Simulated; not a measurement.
Runs of the program on GaSe. The structure is trigonal, space group R3m (No. 160). Conventional cell: a = 3.774 Å, b = 3.774 Å, c = 26.114 Å, α = 90.00°, β = 90.00°, γ = 120.00°. Se (site symmetry 3m) is surrounded by 3 Ga at 2.47 Å. Se (site symmetry 3m) is surrounded by 3 Ga at 2.47 Å. Around Ga (site symmetry 3m) lie 1 Ga at 2.44 Å and 3 Se at 2.47 Å. Around Ga (site symmetry 3m) lie 1 Ga at 2.44 Å and 3 Se at 2.47 Å. Measurements of this composition are mostly on another form, of space group No. 187.

```csv
share of exact exchange,gap on the mesh (eV),pressure (GPa),largest force (eV/Å)
0.4,2.86,-0.3,0.29
0.2,2.06,0.9,0.12
0.25,2.25,0.6,0.16
0.05,1.51,1.9,0.20
0.15,1.87,(a),(c)
0.5,3.24,-0.9,(b)
0.1,1.68,1.6,0.15
0.3,2.45,0.3,0.20
```

Alike in all rows: task single point; level HSE06 form with a typed share of exact exchange; potentials or basis built-in PAW; no spin polarisation; cell as given; k mesh 4 × 4 × 4; cutoff (eV) 420; smearing fermi-dirac 0.05 eV; the mesh is coarse, so values aren't converged.

Q: Estimate the missing entries.

A: (a) 1.2; (b) 0.37; (c) 0.09.

Caveats: all runs use coarse meshes; the PAW data sets come from PBE, with cores solved anew for the run's functional, which leaves a small shift of forces and pressure; the thresholds are loose for stress.

A k mesh can miss the band edges, and the runs leave out spin-orbit coupling on Ga, Se.

Timing: 8 timed runs behind this (inputs of 4 atoms) took 90 s to 2.5 min of wall time each (median 2 min), on 2 threads of Intel Xeon at 2.7 GHz. Launch command: `dft run input.yaml --threads 2 --pin off --max-ram 5632MiB --backend cpu --events-out ev --progress --plain --runs-dir out`. The hosts were shared, and the program was a development build.
